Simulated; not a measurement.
Crystal: TiNi.

```xyz
2
Lattice="2.9881 0.0000 0.0000 0.0000 2.9881 0.0000 0.0000 0.0000 2.9881" Properties=species:S:1:pos:R:3 pbc="T T T"
Ni    0.0000    0.0000    0.0000
Ti    1.4940    1.4940    1.4940
```

The cell comes from a database or a generator and needn't be the stable form of this composition.

Base run:

| Quantity | Value |
| --- | --- |
| Program | unnamed code |
| Functional | PBEsol |
| Potentials or basis | built-in PAW |
| Cutoff | 420 eV (not typed: the program's choice for these potentials) |
| k mesh | 8 × 8 × 8 |
| Occupations | fermi-dirac, width 0.05 eV |
| Spin | collinear spin, ferromagnetic start |
| Starting moments | [1.25, 1.25] μB |
| Fixed moment | 2.5 μB |

Its results: pressure 3.5 GPa; site moments Ni +0.94; Ti +1.04 μB.

Q: The run is repeated on the same cell with these changes: fixed moment from 2.5 μB to 1 μB; moments at the start from [1.25, 1.25] to [0.5, 0.5]. What comes out?

A: Pressure -2.1 GPa; site moments Ni +0.36; Ti +0.47 μB.

Caveats: the total moment is fixed, so each spin has its own Fermi level; the PAW data sets come from PBE, with cores solved anew for the run's functional, which leaves a small shift of forces and pressure; the thresholds are loose for stress.

Run times: of two timed runs behind this (PBEsol single point; inputs of 2 atoms), the shorter needed 1.4 s of wall time and the longer 1.6 s, on 2 threads of Intel Xeon Platinum 8488C (Sapphire Rapids). The hosts were shared with other jobs. The program was a development build.
